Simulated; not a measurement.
# WN2: lattice vibrations and screening, part 2 of 4

Aim: for WN2, find the equilibrium cell, compute its response, tighten the relaxation for response calculations and get the zone-centre modes.

DFT PBEsol, scalar-relativistic, plane waves, PAW. Earlier steps stand in the parts before.

### 4 The relaxation

Contents of input.yaml:

```yaml
crystal:
  lattice:
    - [1.4945293437, 0.8628669189, 5.1888657239]
    - [-1.4945293437, 0.8628669189, 5.1888657239]
    - [0.0, -1.7257338378, 5.1888657239]
  atoms:
    - { symbol: W, position: [0.0, 0.0, 0.0] }
    - { symbol: "N", position: [0.2665759385, 0.2665759385, 0.2665759385] }
    - { symbol: "N", position: [0.7334240615, 0.7334240615, 0.7334240615] }
basis:
  ecutwfc: 420
kpoints:
  mp_grid: { grid: [12, 12, 12] }
hamiltonian:
  xc: pbesol
scf:
  occupations: { method: gaussian, width: 0.01 }
output:
  forces: true
  stress: true
  eigenvalues: true
relax:
  adjacent_minimum: "off"
  f_tol: 0.005
  max_steps: 80
  cell: { stress_tol: 0.05 }
```

Run with:

```console
$ dft run input.yaml --threads 1 --pin off --max-ram 3072MiB --backend cpu --events-out ev --progress --plain --runs-dir out
```

The program printed:

```text
Warning: RAYON_NUM_THREADS=1 ignored (pool sized by the plan → 1); use --threads N
basis.fft_grid_basis auto: the FFT boxes are laid along the combinations [[1, 0, -1], [0, 1, -1], [0, 0, 1]] of the cell's own vectors, 2.989, 2.989 and 5.468 Å long. The dense box has 20×20×40 points. Along the cell's own vectors, as sized, it would have 40×40×40, 4.00 times as many. Of the 12 symmetry operations that the crystal satisfies within crystal.symmetry.tolerance (time reversal apart; of a slab, those that keep its plane) the dense box along the cell's own vectors carries 12, and the one as laid loses 8 of those. basis.fft_grid_basis: typed keeps the cell's own vectors: state it where this run's energies or levels are differenced outside the engine with another run's, or held beside a run that keeps those vectors.
Engine: dft, x86_64-unknown-linux-gnu
Pseudopotentials: kind: paw
Pseudopotential: W, paw, valence charge 14, recommended cutoff 420 eV (normal), W.paw
Pseudopotential: N, paw, valence charge 5, recommended cutoff 420 eV (normal), N.paw
Functional definition: PBEsol
  exchange = pbesol_x
  correlation = pbesol_c
Crystal: 3 atoms, lattice volume = 40.149 Å³
Basis set: ecut = 420 eV, 773 PW (Γ), FFT grids on a1−a3, a2−a3, a3, exchange–correlation on 40×40×80 points (8 copies of the dense FFT grid, shifted against one another)
Bands: 16, of which v1, the nominal top of the filled ones, is band 12 counted from 1 (11 counted from 0)
Symmetry: 12 space group operations
Space group: R-3m (ITA 166), of the structure as read, at distance tolerance 3.4e-5 Å
k-points: 189 of 1728
Non-local potential: W, projectors of the file, l = 0: 3, l = 1: 2, l = 2: 2, l = 3: 1
Non-local potential: N, projectors of the file, l = 0: 2, l = 1: 2, l = 2: 1
PAW form: soft (Blöchl's): semilocal exchange-correlation on the pseudo side does not see the compensation charge
PAW frozen core: W, regenerated for the run's functional, and the local potential with it (the file was generated under x = pbe(κ = 0.804, μ = 0.2195149727645171), c = pbe(β = 0.06672455060314922))
PAW frozen core: N, regenerated for the run's functional, and the local potential with it (the file was generated under x = pbe(κ = 0.804, μ = 0.2195149727645171), c = pbe(β = 0.06672455060314922))
PAW one-centre angular grid: W, 590 points (default); XC on 64 Gauss nodes
PAW one-centre angular grid: N, 110 points (default); XC on 64 Gauss nodes
Initial density: superposition of atomic densities (neutral atoms: chi_scale 0, normalization atom), corrected by the library's trained network
Initial wavefunctions: pseudopotential atomic-orbital guess
Functional: x = pbesol(κ = 0.804, μ = 0.12345679012345678), c = pbesol(β = 0.046)
SCF iter   1: F=—  HF=-11013.415677 eV  |F-HF|=—  |Δ(HF+E_count)|=         —  Δρ=1.69e-2  dr2=9.55e-2  ethr=1.77e-3  ⟨swp⟩=6.4  Hψ=17552  notcnv=0
preconditioner: auto → none  [insulator: Δε(μ)=0.121 eV  Ē_g=9.790 eV  σ=0.010 eV  W_gap=1.00  n_scr=10 (ndim 8)  ℏωp=23.4 eV  f_vac=0.167  D(μ)=0.00/eV (n_scr^D=0)  ε∞_Penn≈6.7]
SCF iter   2: F=—  HF=-11013.409814 eV  |F-HF|=—  |Δ(HF+E_count)|=   5.86e-3  Δρ=1.29e-2  dr2=8.86e-2  ethr=3.98e-4  ⟨swp⟩=2.2  Hψ=6558  notcnv=0
SCF iter   3: F=—  HF=-11013.394670 eV  |F-HF|=—  |Δ(HF+E_count)|=   1.51e-2  Δρ=4.78e-3  dr2=8.13e-3  ethr=3.69e-4  ⟨swp⟩=2.0  Hψ=4945  notcnv=0
SCF iter   4: F=—  HF=-11013.393590 eV  |F-HF|=—  |Δ(HF+E_count)|=   1.08e-3  Δρ=1.54e-3  dr2=4.23e-4  ethr=3.39e-5  ⟨swp⟩=2.2  Hψ=4807  notcnv=0
SCF iter   5: F=—  HF=-11013.393638 eV  |F-HF|=—  |Δ(HF+E_count)|=   4.76e-5  Δρ=2.73e-4  dr2=9.35e-6  ethr=1.76e-6  ⟨swp⟩=2.0  Hψ=4924  notcnv=0
SCF iter   6: F=—  HF=-11013.393651 eV  |F-HF|=—  |Δ(HF+E_count)|=   1.28e-5  Δρ=3.25e-5  dr2=2.18e-7  ethr=3.90e-8  ⟨swp⟩=2.2  Hψ=4633  notcnv=0
SCF iter   7: F=-11013.393651 eV  HF=-11013.393651 eV  |F-HF|=6.61e-9  |Δ(HF+E_count)|=   4.81e-7  Δρ=4.10e-6  dr2=4.44e-9  ethr=4.17e-10  ⟨swp⟩=7.7  Hψ=15734  notcnv=0
SCF 1 converged in 7 iterations: F = -11013.393651 eV  dr2 = 4.44e-9
relax step   1: F+E_penalty+E_count = -11013.39365110 eV  Δ(F+E_penalty+E_count) = +0.000e0 eV  max|allowed force component| = 1.110e-2 eV/Å  Δτ_max = 0.0000 Å  P = +0.201 GPa  Ω = 40.149 Å³  (7 SCF iters, dr2 threshold 1.00e-7 eV, accepted)
Crystal: 3 atoms, lattice volume = 40.232 Å³
Initial density: handed on by an earlier stage of this run
Initial wavefunctions: those handed on with the density
iter 1 solved again at ethr=1.30e-7 eV; its pass at ethr=3.10e-3 eV (dr2=3.13e-5 eV) is discarded
SCF iter   1: F=—  HF=-11013.393431 eV  |F-HF|=—  |Δ(HF+E_count)|=         —  Δρ=2.70e-4  dr2=1.57e-5  ethr=1.30e-7  ⟨swp⟩=3.0  Hψ=23899  notcnv=0
preconditioner: auto → none  [insulator: Δε(μ)=0.230 eV  Ē_g=9.826 eV  σ=0.010 eV  W_gap=1.00  n_scr=10 (ndim 8)  ℏωp=23.4 eV  f_vac=0.161  D(μ)=0.00/eV (n_scr^D=0)  ε∞_Penn≈6.7]
SCF iter   2: F=—  HF=-11013.393433 eV  |F-HF|=—  |Δ(HF+E_count)|=   1.37e-6  Δρ=1.85e-4  dr2=1.26e-5  ethr=6.56e-8  ⟨swp⟩=2.7  Hψ=5571  notcnv=0
SCF iter   3: F=—  HF=-11013.393432 eV  |F-HF|=—  |Δ(HF+E_count)|=   7.38e-7  Δρ=1.26e-4  dr2=6.48e-6  ethr=5.26e-8  ⟨swp⟩=2.0  Hψ=4377  notcnv=0
SCF iter   4: F=—  HF=-11013.393431 eV  |F-HF|=—  |Δ(HF+E_count)|=   8.64e-7  Δρ=3.64e-5  dr2=3.67e-7  ethr=2.70e-8  ⟨swp⟩=1.7  Hψ=3210  notcnv=0
SCF iter   5: F=-11013.393431 eV  HF=-11013.393431 eV  |F-HF|=4.07e-10  |Δ(HF+E_count)|=   1.34e-8  Δρ=3.80e-6  dr2=2.05e-9  ethr=1.25e-9  ⟨swp⟩=5.2  Hψ=11212  notcnv=0
SCF 2 converged in 5 iterations: F = -11013.393431 eV  dr2 = 2.05e-9
relax step   2: F+E_penalty+E_count = -11013.39343120 eV  Δ(F+E_penalty+E_count) = +2.199e-4 eV  max|allowed force component| = 1.288e-2 eV/Å  Δτ_max = 0.0024 Å  P = -0.171 GPa  Ω = 40.232 Å³  energy of the carried Pulay correction = -2.532e-4 eV  (5 SCF iters, dr2 threshold 3.00e-7 eV, accepted)
Crystal: 3 atoms, lattice volume = 40.164 Å³
iter 1 solved again at ethr=5.33e-8 eV; its pass at ethr=3.10e-3 eV (dr2=1.28e-5 eV) is discarded
SCF iter   1: F=—  HF=-11013.393712 eV  |F-HF|=—  |Δ(HF+E_count)|=         —  Δρ=1.82e-4  dr2=1.02e-5  ethr=5.33e-8  ⟨swp⟩=2.9  Hψ=22877  notcnv=0
preconditioner: auto → none  [insulator: Δε(μ)=0.231 eV  Ē_g=9.831 eV  σ=0.010 eV  W_gap=1.00  n_scr=10 (ndim 8)  ℏωp=23.4 eV  f_vac=0.160  D(μ)=0.00/eV (n_scr^D=0)  ε∞_Penn≈6.7]
SCF iter   2: F=—  HF=-11013.393713 eV  |F-HF|=—  |Δ(HF+E_count)|=   1.34e-6  Δρ=1.47e-4  dr2=1.07e-5  ethr=4.25e-8  ⟨swp⟩=2.0  Hψ=4499  notcnv=0
SCF iter   3: F=—  HF=-11013.393711 eV  |F-HF|=—  |Δ(HF+E_count)|=   1.46e-6  Δρ=7.53e-5  dr2=2.41e-6  ethr=4.25e-8  ⟨swp⟩=2.1  Hψ=4300  notcnv=0
SCF iter   4: F=—  HF=-11013.393711 eV  |F-HF|=—  |Δ(HF+E_count)|=   2.59e-7  Δρ=2.67e-5  dr2=2.59e-7  ethr=1.01e-8  ⟨swp⟩=1.6  Hψ=3221  notcnv=0
SCF iter   5: F=-11013.393711 eV  HF=-11013.393711 eV  |F-HF|=1.32e-9  |Δ(HF+E_count)|=   1.48e-8  Δρ=4.29e-6  dr2=4.98e-9  ethr=8.57e-10  ⟨swp⟩=5.2  Hψ=11204  notcnv=0
SCF 3 converged in 5 iterations: F = -11013.393711 eV  dr2 = 4.98e-9
relax step   3: F+E_penalty+E_count = -11013.39371113 eV  Δ(F+E_penalty+E_count) = -2.799e-4 eV  max|allowed force component| = 1.022e-3 eV/Å  Δτ_max = 0.0019 Å  P = -0.008 GPa  Ω = 40.164 Å³  energy of the carried Pulay correction = -4.530e-5 eV  (5 SCF iters, dr2 threshold 2.06e-7 eV, accepted)
Initial wavefunctions: pseudopotential atomic-orbital guess (no wavefunctions were taken with the density)
iter 1 solved again at ethr=2.11e-7 eV; its pass at ethr=3.10e-3 eV (dr2=5.07e-5 eV) is discarded
SCF iter   1: F=—  HF=-11013.393748 eV  |F-HF|=—  |Δ(HF+E_count)|=         —  Δρ=9.42e-6  dr2=7.04e-9  ethr=2.11e-7  ⟨swp⟩=3.9  Hψ=26950  notcnv=0
eigensolver tolerance schedule: the retry pair's looser diagonalisation over-reported the residual by 7205.10 of it (diagonalisation noise at 0.96 of the residual, at the tolerance the schedule requests for it); recorded, not acted on — ethr = c·dr2/N_el stays at c = 1.0e-1
preconditioner: auto → none  [insulator: Δε(μ)=0.230 eV  Ē_g=9.831 eV  σ=0.010 eV  W_gap=1.00  n_scr=10 (ndim 8)  ℏωp=23.4 eV  f_vac=0.160  D(μ)=0.00/eV (n_scr^D=0)  ε∞_Penn≈6.7]
SCF iter   2: F=—  HF=-11013.393749 eV  |F-HF|=—  |Δ(HF+E_count)|=   4.53e-7  Δρ=4.70e-6  dr2=3.91e-9  ethr=2.93e-11  ⟨swp⟩=3.9  Hψ=7786  notcnv=0
SCF iter   3: F=—  HF=-11013.393749 eV  |F-HF|=—  |Δ(HF+E_count)|=   2.18e-9  Δρ=3.49e-6  dr2=4.17e-9  ethr=1.63e-11  ⟨swp⟩=2.1  Hψ=4340  notcnv=0
SCF iter   4: F=—  HF=-11013.393749 eV  |F-HF|=—  |Δ(HF+E_count)|=  3.47e-10  Δρ=6.21e-7  dr2=1.14e-10  ethr=1.63e-11  ⟨swp⟩=2.1  Hψ=4221  notcnv=0
SCF iter   5: F=-11013.393749 eV  HF=-11013.393749 eV  |F-HF|=0.00e0  |Δ(HF+E_count)|=  1.82e-11  Δρ=3.83e-7  dr2=2.68e-11  ethr=1.00e-12  ⟨swp⟩=7.2  Hψ=14888  notcnv=0
SCF 4 converged in 5 iterations: F = -11013.393749 eV  dr2 = 2.68e-11
relax step   4: F+E_penalty+E_count = -11013.39374890 eV  Δ(F+E_penalty+E_count) = -3.777e-5 eV  max|allowed force component| = 1.099e-3 eV/Å  Δτ_max = 0.0000 Å  P = -0.006 GPa  Ω = 40.164 Å³  stress off target by 3.42e-2 GPa  SCF on the basis re-selected at this cell (its energy is not comparable with the rows above)  (5 SCF iters)
basis re-selected at this cell: Δ(F+E_penalty+E_count) = -3.777e-5 eV, ΔP = +0.002 GPa vs the last step (what re-selecting the basis moved, of the pressure what is left beyond the Pulay correction that the steps carried, after the strain that the cell walked since its last selection, with what the two solves' SCF thresholds leave and, on support functions, any second-order correction that the steps lacked; it is no measure of the basis error at this ecutwfc). This SCF's stress stands 3.42e-2 GPa from its target on what of the cell is left free (relax.cell.stress_tol is 5.00e-2 GPa) and its largest allowed force component is 1.10e-3 eV/Å (relax.f_tol is 5.00e-3 eV/Å): within both
SCF converged after 5 iterations
Free energy (F): -11013.393749 eV
Harris-Foulkes:  -11013.393749 eV  (|F-HF|=0.00e0)
Internal energy: -11013.393749 eV  (E = F + TS)
E sigma→0 (E₀):  -11013.393749 eV
Fermi energy:    9.862854 eV
--- Per-component energies (eV) ---
  E_band       = -251.240815
  E_kinetic    = 707.070330
  E_local      = -2096.706380  (includes V_loc(G=0)·N_el)
  E_nonlocal   = 92.626317
  E_hartree    = 798.687683
  E_xc         = -382.472035
  E_vxc        = -388.089978  (∫ρ·V_xc dr)
  E_paw        = -8679.413744  (= ΣΔE_a)
  E_vpaw       = -163.516673  (= ΣTr[D̂ρ^β])
  E_aug_tail   = 0.000086  (compensation charges beyond the density's cutoff)
  E_ewald      = -1453.463997
  E_core_change = 0.277990  (= ΣΔE_core)
  E_smearing   = -0.000000  (= −TS)
  E_closure    = 0.000000  (closes the sum)
  Σ components = -11013.393749   (vs F -11013.393749, Δ=0.00e0)
--- Forces (eV/Å), atoms counted from 1 ---
  atom   1  W      0.00000000     0.00000000    -0.00000000
  atom   2  N     -0.00000000     0.00000000    -0.00109894
  atom   3  N      0.00000000    -0.00000000     0.00109894
  max |Σ_I F_I| component: 1.85e-17 eV/Å
--- Stress (GPa, compression-positive) ---
        0.008042       0.000000      -0.000000
        0.000000       0.008042       0.000000
       -0.000000       0.000000      -0.034185
  P = ⅓ Tr σ = -0.0060 GPa (-0.060 kbar)
--- Band table (eV; the first three rows and the last of 189) ---
  k-point 0: bands = ["-65.2907", "-29.4985", "-29.2977", "-29.2977", "-6.6440", "-2.9130", "3.6334", "3.7948", "3.7948", "9.0802", "9.5815", "9.5815", "9.9777", "9.9777", "13.1545", "16.9833"]
  k-point 1: bands = ["-65.2879", "-29.4902", "-29.3472", "-29.3084", "-6.4711", "-3.0604", "3.7499", "3.8666", "3.9255", "8.5226", "8.8443", "9.2784", "10.6100", "10.7709", "13.1907", "17.1854"]
  k-point 2: bands = ["-65.2800", "-29.4821", "-29.4658", "-29.3375", "-5.9952", "-3.4217", "3.8326", "4.2720", "4.3262", "7.1882", "8.1264", "9.5530", "11.0161", "11.6347", "13.2799", "16.6200"]
  k-point 188: bands = ["-65.2907", "-29.4988", "-29.2977", "-29.2977", "-6.5803", "-3.0897", "3.8017", "3.8017", "4.2680", "7.9500", "9.5527", "9.5527", "9.9854", "9.9854", "13.4256", "17.9470"]
--- Relaxed structure (3 steps of the walk, 3 accepted, 1 SCFs on fresh bases) ---
  F+E_penalty+E_count = -11013.39374890 eV   max|allowed force component| = 1.099e-3 eV/Å   (the final SCF, on the basis selected at the relaxed cell)
  cell:  # Å, volume = 40.1636 Å³
    - [1.4957661045784625, 0.8635809631230931, 5.1822115259469745]
    - [-1.4957661045784625, 0.8635809631230931, 5.1822115259469745]
    - [1.6089814972128583e-34, -1.7271619262461861, 5.1822115259469745]
  atoms:
    - { symbol: W, position: [-4.643284851217998e-21, -4.643284851217769e-21, -4.643284851218083e-21] }
    - { symbol: N, position: [0.2666054620259227, 0.2666054620259227, 0.2666054620259227] }
    - { symbol: N, position: [0.7333945379740772, 0.7333945379740772, 0.7333945379740772] }
```

It took 21 s on 1 thread of Intel Xeon Platinum 8488C (Sapphire Rapids), shared host; peak memory 0.48 GiB.

Relaxation path:

```
step  energy from step 1 (eV/cell)  largest force component (eV/Å)  pressure (GPa)  volume (Å³)
   1                        0.0000                          0.0111            0.20        40.15
   2                        0.0002                          0.0129           -0.17        40.23
   3                       -0.0001                          0.0010           -0.01        40.16
   4                       -0.0001                          0.0011           -0.01        40.16
```

Step 1 is the start. Step 4 repeats the geometry before it on a plane-wave basis chosen anew for that cell, so its energy need not be comparable with the rows above.

Lengths and angles in the start's conventional setting:

|  | before | after | change |
| --- | --- | --- | --- |
| a (Å) | 2.989 | 2.992 | +0.1 % |
| b (Å) | 2.989 | 2.992 | +0.1 % |
| c (Å) | 15.567 | 15.547 | -0.1 % |
| volume (Å³/atom) | 13.38 | 13.39 | 0.0 % |
| shortest distance (Å) | 2.014 | 2.015 | 0.0 % |
| space group (0.01 Å) | R-3m | R-3m | same |

Forces and stress were held to the start's 12 operations: a distortion of lower symmetry was not tested.

(Continued in part 3 of 4.)
